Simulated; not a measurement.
A plane-wave DFT run (scalar-relativistic PAW potentials unless the input names others): input and command.

```yaml
crystal:
  lattice:
    - [-1.5802194352, 1.5802194352, -1.5802194352]
    - [-1.5802194352, -1.5802194352, 1.5802194352]
    - [0.0, 7.0279845218, 7.0279845218]
  atoms:
    - { symbol: Mo, position: [0.0, 0.0, 0.7869636033] }
    - { symbol: Mo, position: [0.5, 0.5, 0.1124233719] }
    - { symbol: Mo, position: [0.0, 0.0, 0.3372701157] }
    - { symbol: Mo, position: [0.5, 0.5, 0.5621168595] }
basis:
  ecutwfc: "50 eV"
kpoints:
  mp_grid: { grid: [23, 23, 7] }
hamiltonian:
  xc: pbe
scf:
  occupations: { method: gaussian, width: 0.15 }
  max_iter: 50
output:
  forces: true
  eigenvalues: true
  stress: true
```

```bash
dft run input.yaml --threads 2 --pin off --max-ram 5120MiB --backend cpu --events-out ev --progress --plain --runs-dir out
```

Abridged log:
```
Basis set: ecut = 50 eV, 61 PW (Γ), exchange–correlation on 16×16×48 points (8 copies of the dense FFT grid, shifted against one another)
Bands: 34, of which v1, the nominal top of the filled ones, is band 28 counted from 1 (27 counted from 0)
Symmetry: 8 space group operations
k-points: 576 of 3703
SCF iter   1: F=—  HF=-19073.515825 eV  |F-HF|=—  |Δ(HF+E_count)|=         —  Δρ=9.64e-1  dr2=6.45e2  ethr=1.77e-3  ⟨swp⟩=1.0  Hψ=32466  notcnv=0
SCF iter   2: F=—  HF=-18826.283633 eV  |F-HF|=—  |Δ(HF+E_count)|=    2.47e2  Δρ=6.71e-1  dr2=3.26e2  ethr=1.77e-3  ⟨swp⟩=1.0  Hψ=75687  notcnv=0
automatic band count: the SCF goes on with 40 bands, as 34 were too few: the levels above may hold too much charge
SCF iter   3: F=—  HF=-18571.427700 eV  |F-HF|=—  |Δ(HF+E_count)|=    2.55e2  Δρ=8.24e-2  dr2=5.99e0  ethr=1.77e-3  ⟨swp⟩=2.9  Hψ=54885  notcnv=0  defer=2002
SCF iter   4: F=—  HF=-18568.706630 eV  |F-HF|=—  |Δ(HF+E_count)|=    2.72e0  Δρ=1.23e-2  dr2=1.18e-1  ethr=1.77e-3  ⟨swp⟩=2.0  Hψ=34092  notcnv=0  defer=1985
SCF iter   5: F=—  HF=-18568.682418 eV  |F-HF|=—  |Δ(HF+E_count)|=   2.42e-2  Δρ=3.10e-3  dr2=1.68e-2  ethr=2.10e-4  ⟨swp⟩=1.1  Hψ=21700  notcnv=0  defer=1957
SCF iter   6: F=—  HF=-18568.679427 eV  |F-HF|=—  |Δ(HF+E_count)|=   2.99e-3  Δρ=5.92e-4  dr2=3.66e-4  ethr=3.00e-5  ⟨swp⟩=1.8  Hψ=22649  notcnv=0  defer=1957
SCF iter   7: F=—  HF=-18568.679327 eV  |F-HF|=—  |Δ(HF+E_count)|=   9.95e-5  Δρ=7.07e-5  dr2=5.37e-6  ethr=6.53e-7  ⟨swp⟩=2.0  Hψ=25928  notcnv=0  defer=1950
SCF iter   8: F=—  HF=-18568.681374 eV  |F-HF|=—  |Δ(HF+E_count)|=   2.05e-3  Δρ=1.92e-5  dr2=6.99e-7  ethr=9.58e-9  ⟨swp⟩=2.0  Hψ=29080  notcnv=0  defer=1962
SCF iter   9: F=-18568.681374 eV  HF=-18568.681374 eV  |F-HF|=7.76e-9  |Δ(HF+E_count)|=   1.18e-7  Δρ=3.72e-6  dr2=1.08e-8  ethr=1.79e-10  ⟨swp⟩=8.3  Hψ=74284  notcnv=0
SCF 1 converged in 9 iterations: F = -18568.681374 eV  dr2 = 1.08e-8
SCF converged after 9 iterations
Free energy (F): -18568.681374 eV
Harris-Foulkes:  -18568.681374 eV  (|F-HF|=7.76e-9)
Internal energy: -18568.660428 eV  (E = F + TS)
E sigma→0 (E₀):  -18568.670901 eV
Entropy (-TS):   -0.020946 eV (-5.236 meV/atom)
Fermi energy:    29.484568 eV
--- Forces (eV/Å), atoms counted from 1 ---
  atom   1  Mo     0.00000000   -18.93659097   -18.93659097
  atom   2  Mo     0.00000000    18.93659097    18.93659097
  atom   3  Mo     0.00000000    -2.71193623    -2.71193623
  atom   4  Mo     0.00000000     2.71193623     2.71193623
--- Stress (GPa, compression-positive) ---
    -2830.705849       0.000000       0.000000
        0.000000   -2823.641131       0.162524
        0.000000       0.162524   -2823.641131
  P = ⅓ Tr σ = -2825.9960 GPa (-28259.960 kbar)
```

What should be changed?

The fault is a cutoff far too low (basis.ecutwfc: 420 → "50 eV", the first being the value of the sound run). Setting it back cures it. The log, from which this was withheld above, says: «Warning: basis.ecutwfc = 50 eV is below the records' recommended 420 eV, and the density's cutoff is lower with it unless basis.ecutrho_ratio is high enough to keep the records' density cutoff: compare with a run at a higher cutoff» The run converged all the same, with an energy at zero smearing 313.5 eV/atom above the reference's, pressure -2826.00 GPa, largest force 26.780 eV/Å, no gap on the mesh, so convergence alone doesn't show that an input is right. A reference run from the same start on usual settings converged with pressure -10.16 GPa, largest force 1.011 eV/Å, no gap on the mesh.

The run took 5.5 s on 2 threads of Arm Neoverse V1, on a shared host, peak memory 0.42 GiB.